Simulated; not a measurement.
# Epitaxial strain in Ir: moduli and critical thickness

These are results of DFT PBEsol, scalar-relativistic, plane waves, PAW, not measurements. (420 eV cutoff, 20×20×14 k-mesh, Gaussian smearing of 0.10 eV, no spin polarisation)

The relaxed crystal:

```xyz
2
Lattice="1.9151 1.9151 0.0000 -1.9151 1.9151 0.0000 0.0000 0.0000 3.8301" Properties=species:S:1:pos:R:3 pbc="T T T"
Ir    0.0000    0.0000    0.0000
Ir    0.0000    1.9151    1.9151
```

The a-b plane is strained alike in both directions, as on a substrate, while c and the atoms relax within the symmetry that the strain leaves. Stress is positive in compression; energies are free energies at the smearing used, per atom. In a metal the modulus and the response of c depend on the k mesh and the smearing, and in simple metals such as Al they can be off by tens of per cent.

Spin–orbit coupling is left out, which can shift energies with elements as heavy as these.

```tsv
strain (%)	c (Å)	σ in plane (GPa)	ΔE (meV/atom)
-3.0	3.9260	24.27	60.80
-2.0	3.8926	15.50	26.21
-1.0	3.8611	7.37	6.31
+0.0	3.8301	-0.01	0.00
+1.0	3.8011	-6.76	6.08
+2.0	3.7713	-12.72	23.32
+3.0	3.7416	-18.01	50.51
```

**Question.** Get the biaxial modulus twice, from the stresses and from the energies of the innermost pair.

**Answer.** From stress: M = −Δσ/Δε = (7.37 − (-6.76)) / 0.020 = 706 GPa. Two in-plane directions each store σε/2, so the energy density is Mε²: M = (mean ΔE)/(V ε²) = 6.20 meV / (14.047 Å³ × 0.010²) × 0.16022 GPa Å³/meV = 707 GPa. The two agree.

**Question.** How well does Mε², with M from the stresses, predict the outermost points?

**Answer.** 55.7 meV predicted against 60.8 computed at -3.0 %; 55.7 meV predicted against 50.5 computed at +3.0 %. Compression costs more than stretching, the usual sign of bonds that stiffen as they shorten.

**Question.** How does c respond, and up to what thickness can a film with 1 % or 2 % misfit stay coherent on a thick substrate?

**Answer.** c answers with ε_c = −0.78 ε. In an isotropic solid that ratio is 2ν/(1 − ν), so ν = r/(2 + r) = 0.28. A film of thickness h stores Mε²h per area, 70.6 mJ/m² per nm at 1 %. The Matthews–Blakeslee balance for pure edge misfit dislocations, h = b/(8πf(1 + ν)) × (ln(h/b) + 1), with b taken as the in-plane vector a = 2.71 Å, solved by iteration, gives 2.8 nm at f = 1 % and 0.9 nm at 2 %. This is an isotropic estimate in which the moduli cancel; the real Burgers vector, glide system, anisotropy and slow kinetics can shift it by a factor of a few, mostly upward.

Iridium strongly resists biaxial strain on the cube plane, with a modulus of about 706 GPa. This fits its 5d band, whose bonding states are largely filled while many antibonding ones stay empty, giving stiff bonds that resist both compression and shear. The c axis makes up for only part of the in-plane strain, so the volume changes and the large bulk modulus adds to the cost. The stress reaches 24.27 GPa at -3.0 % but only -18.01 GPa at +3.0 %. Besides the steeper repulsion at short distances, the Bain path probably contributes: in-plane stretching leads from fcc towards bcc, which is unfavourable for iridium, and the energy curve must flatten before that maximum.

The small critical thickness is no consequence of the stiffness, which raises the film's strain energy and the cost of a dislocation alike. At 2 % misfit the estimate of 0.9 nm amounts to a few atomic layers, where continuum dislocation theory loses its footing and interface bonding may decide whether the film stays coherent.

Wall times with 2 atoms in the input, where recorded: PBEsol single point, 11 s on one thread of Arm Neoverse V2; PBEsol cell relaxation (6 runs), 31 to 40 s each on one thread of Intel Xeon 6975P-C (Granite Rapids). Launch command: `dft run input.yaml --threads 1 --pin off --max-ram 2560MiB --backend cpu --events-out ev --progress --plain --runs-dir out`. The times give a sense of scale, and aren't a controlled comparison. The hosts were shared with other jobs. The program was a development build.
